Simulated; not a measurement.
Layered crystal of NiO₂, relaxed:

```cif
data_structure
_symmetry_space_group_name_H-M 'C2/m'
_symmetry_Int_Tables_number 12
_cell_length_a 4.8627
_cell_length_b 2.8077
_cell_length_c 4.7840
_cell_angle_alpha 90.000
_cell_angle_beta 109.643
_cell_angle_gamma 90.000
_cell_volume 61.51
loop_
_atom_site_label
_atom_site_type_symbol
_atom_site_symmetry_multiplicity
_atom_site_Wyckoff_symbol
_atom_site_fract_x
_atom_site_fract_y
_atom_site_fract_z
_atom_site_occupancy
Ni1 Ni 2 a 0.00000 0.00000 0.00000 1
O1 O 4 i 0.73675 0.00000 0.21191 1
```

These are results of DFT PBE+U+D3(BJ), scalar-relativistic, plane waves, PAW, not measurements. Cutoff 420 eV; k points 12×12×6 on the computed 3-atom cell (Γ-centred); Gaussian smearing, width 0.02 eV; U_eff Ni 6.20 eV on the d shells (Löwdin-orthogonalised atomic orbitals); collinear spin from starting moments 0.12 -0.06 -0.06 μB.

(1) What does it cost to take out one layer and relax it free-standing?

Gaps are read on the k meshes alone.

Results:

(1) 19.5 meV/Å² (44 meV/atom). The layer's area changes by -0.2 %. The gap on the mesh goes from 1.33 eV to 1.88 eV. The layer is isolated along c and computed on a 12×12×1 mesh.

Run times: of two of the runs behind this (PBE+U+D3(BJ) cell relaxation; inputs of 3 atoms), the shorter needed 28 s of wall time and the longer 2.1 min, on 1 to 2 threads of Intel Xeon 6975P-C (Granite Rapids) or Intel Xeon Platinum 8488C (Sapphire Rapids). The hosts were shared, so the times are rough. The program was a development build.
